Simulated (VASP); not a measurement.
Runs of VASP 6.6.1 on HfOs. It takes space group Pm-3m (No. 221, cubic). Conventional cell: a = 3.243 Å, b = 3.243 Å, c = 3.243 Å, α = 90.00°, β = 90.00°, γ = 90.00°. Hf (site symmetry m-3m) is surrounded by 8 Os at 2.81 Å. Os (site symmetry m-3m) is surrounded by 8 Hf at 2.81 Å. The cell comes from a database or a generator and needn't be the stable form of this composition.

```tsv
level	potentials or basis	cell	gap on the mesh (eV)	pressure (GPa)
PBE	VASP PAW PBE potentials, release 64 (Hf_pv, Os)	as given	none	2.2
PBEsol	VASP PAW PBE potentials, release 64 (Hf_pv, Os)	as given	none	(a)
r2SCAN	VASP PAW PBE potentials, release 64 (Hf_pv, Os)	functional r2scan, volume scaled by 0.96	none	9.4
LDA	VASP PAW LDA potentials, release 64 (Hf_pv, Os)	as given	none	-10.1
```

Alike in all rows: task single point; no spin polarisation; k mesh 10 × 10 × 10; cutoff (eV) 520; smearing fermi-dirac 0.08 eV.

Question: Fill in the values left out.

Answer: (a) -5.4.

Caveats: the PAW data sets were made with another functional, which shifts forces and pressure a little (some runs).

A k mesh can miss the band edges, and the runs leave out spin-orbit coupling on Hf, Os.

A gap of «none» marks a metal or a gap under the smearing width.

Wall time of the runs with 2 atoms in the input: LDA single point, 6.9 s; PBE single point, 7.4 s; PBEsol single point, 8.5 s; r2SCAN single point, 28 s. They ran on one MPI rank of Intel Xeon 6975P-C (Granite Rapids). Launch command: `mpirun -np 1 vasp_std > vasp.out`. The times give a sense of scale, and aren't a controlled comparison. The hosts were shared with other jobs, which can slow a run.
